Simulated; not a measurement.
AlNi2: a faulty run and its cure

The input below was meant for crystalline AlNi2, with PBE, plane waves and PAW.

```yaml
crystal:
  lattice:
    - [3.9740030242, 0.0, 0.0]
    - [-1.9870015121, 3.4415875737, 0.0]
    - [0.0, 0.0, 4.90425882]
  atoms:
    - { symbol: Al, position: [0.3333333333, 0.6666666667, 0.18987406] }
    - { symbol: Al, position: [0.6666666667, 0.3333333333, 0.81012594] }
    - { symbol: Ni, position: [0.3333333333, 0.6666666667, 0.68511004] }
    - { symbol: Ni, position: [0.6666666667, 0.3333333333, 0.31488996] }
    - { symbol: Ni, position: [0.0, 0.0, 0.5] }
    - { symbol: Ni, position: [0.0, 0.0, 0.0] }
basis:
  ecutwfc: 420
kpoints:
  mp_grid: { grid: [12, 12, 8] }
hamiltonian:
  xc: pbe
scf:
  occupations: { method: gaussian, width: 0.1 }
  smearing: 0.1
output:
  forces: true
  stress: true
  eigenvalues: true
```

Command:

```bash
dft run input.yaml --threads 1 --pin off --max-ram 2560MiB --backend cpu --events-out ev --progress --plain --runs-dir out
```

The program printed:

```text
Error: YAML parse error: error: line 21 column 3: unknown field `smearing`, expected one of max_iter, algorithm, n_extra_bands, self_checks, convergence, lower_state_search, omitted_lower_state_checks, lower_solution_reach, mixing, occupations, eigensolver, initial_density, exx
  --> <input>:21:3
   |
19 | scf:
20 |   occupations: { method: gaussian, width: 0.1 }
21 |   smearing: 0.1
   |   ^ unknown field `smearing`, expected one of max_iter, algorithm, n_extra_bands, self_checks, convergence, lower_state_search, omitted_lower_state_checks, lower_solution_reach, mixing, occupations, eigensolver, initial_density, exx
22 | output:
23 |   forces: true
   |
```

Question: What is wrong, and how is it cured?

Answer: The fault is a key that the program doesn't know. The parser takes only the keys that it knows. The cure is the key removed, its setting being given under the right name.

Mended input, as a difference:

```diff
 scf:
-  smearing: 0.1
```

With the mended input the run converges and gives a pressure of 7.18 GPa, no gap.

Time of the mended run: 31 s on 1 thread of Intel(R) Xeon(R) Processor @ 2.70GHz, on a shared host, peak memory 0.56 GiB.